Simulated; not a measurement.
Crystal: Mo2N.

```xyz
3
Lattice="1.4408 0.8318 5.0021 -1.4408 0.8318 5.0021 0.0000 -1.6637 5.0021" Properties=species:S:1:pos:R:3 pbc="T T T"
Mo    0.0000    0.0000   11.3614
Mo    0.0000    0.0000    3.6449
N     0.0000    0.0000    0.0000
```

The cell comes from a database or a generator and needn't be the stable form of this composition.

Base run:

```yaml
Program: an electronic-structure code
Functional: r2SCAN
Potentials_or_basis: built-in PAW
Cutoff: "500 eV (not typed: the program's choice for these potentials)"
k_mesh: 11 × 11 × 11
Occupations: fermi-dirac, width 0.05 eV
Spin: no spin polarisation
```

Its results: band gap on the k mesh none (metal or under the smearing width); pressure -1.0 GPa; largest force 0.014 eV/Å.

Problem. The run is repeated on the same cell with these changes: functional from r2SCAN to LDA; cutoff from 500 eV (not typed: the program's choice for these potentials) to 420 eV (not typed: the program's choice for these potentials). What comes out?

Solution. Band gap on the k mesh none (metal or under the smearing width); pressure -12.4 GPa; largest force 0.375 eV/Å.

Caveats: the PAW data sets come from PBE, with cores solved anew for the run's functional, which leaves a small shift of forces and pressure.

Wall time of the runs with 3 atoms in the input: LDA band structure, 19 s; r2SCAN band structure, 34 s. They ran on 2 threads of Intel Xeon at 2.5 GHz (Skylake/Cascade Lake). Each time covers all that its run computed. The hosts were shared, and the program was a development build.
